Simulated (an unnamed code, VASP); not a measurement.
This is a calculation of BAs for VASP 6.6.1.

File INCAR:

```
SYSTEM = BAs
PREC = Accurate ; ENCUT = 520
EDIFF = 1E-7 ; ISMEAR = -1
SIGMA = 0.05 ; LREAL = .FALSE.
LASPH = .TRUE. ; NELM = 80
ALGO = Normal ; ISIF = 2
LWAVE = .FALSE. ; LCHARG = .FALSE.
GGA = PE ; NBANDS = 11
```

Contents of KPOINTS:

```
Automatic mesh
0
G
  10 10 10
  0 0 0
```

The input POSCAR:

```
BAs
1.0
    0.0000000000      2.3724693156      2.3724693156
    2.3724693156      0.0000000000      2.3724693156
    2.3724693156      2.3724693156      0.0000000000
As B
1 1
Direct
    0.7500000000      0.7500000000      0.7500000000
    0.0000000000      0.0000000000      0.0000000000
```

Potentials or basis: VASP PAW PBE potentials, release 64 (As, B).

Launch:

```sh
$ cat potpaw_PBE.64/As/POTCAR potpaw_PBE.64/B/POTCAR > POTCAR
$ mpirun -np 1 vasp_std > vasp.out
```

**Question.** Translate it to the unnamed code. Potentials there: unnamed-code PAW.

**Answer.** As run (the cutoff follows the program's own potentials):

input.yaml

```yaml
crystal:
  lattice:
    - [0.0, 2.3724693156, 2.3724693156]
    - [2.3724693156, 0.0, 2.3724693156]
    - [2.3724693156, 2.3724693156, 0.0]
  atoms:
    - { symbol: As, position: [0.75, 0.75, 0.75] }
    - { symbol: B, position: [0.0, 0.0, 0.0] }
hamiltonian:
  xc: pbe
  pseudopotentials: { kind: paw }
kpoints:
  mp_grid: { grid: [10, 10, 10] }
scf:
  occupations: { method: fermi_dirac, width: 0.05 }
output:
  forces: true
  stress: true
  eigenvalues: true
```

Potentials or basis: unnamed-code PAW.

Launch:

```bash
$ dft run input.yaml --threads 1 --pin off --max-ram 3584MiB --backend cpu --events-out ev --progress --plain --runs-dir out
```

Both were run:

|  | VASP | unnamed code | unnamed code less VASP |
| --- | --- | --- | --- |
| gap on the k mesh at the Fermi level (eV) | 1.15 | 1.16 | +0.009 |
| least direct gap on the mesh (eV) | 3.30 | 3.31 | +0.004 |
| pressure (GPa) | 6.5 | 5.8 | -0.73 |

With one functional, cell and mesh, what is left measures potentials, basis and numerics. The two sets of potentials don't hold the same shells in valence.

A k mesh can miss the band edges.

How long it took:

|  | VASP | unnamed code |
| --- | --- | --- |
| wall time | not given | 1.2 s |
| run on | 1 core | 1 thread |
| processor | Intel Xeon 6975P-C (Granite Rapids) | Intel Xeon at 2.3 GHz |
| launch command | `mpirun -np 1 vasp_std > vasp.out` | `dft run input.yaml --threads 1 --pin off --max-ram 3584MiB --backend cpu --events-out ev --progress --plain --runs-dir out` |

Each time is that of a single run on a host shared with other jobs, which can slow it. A run may also have computed things that aren't shown. The unnamed code was a development build. These times show the scale of the cost.
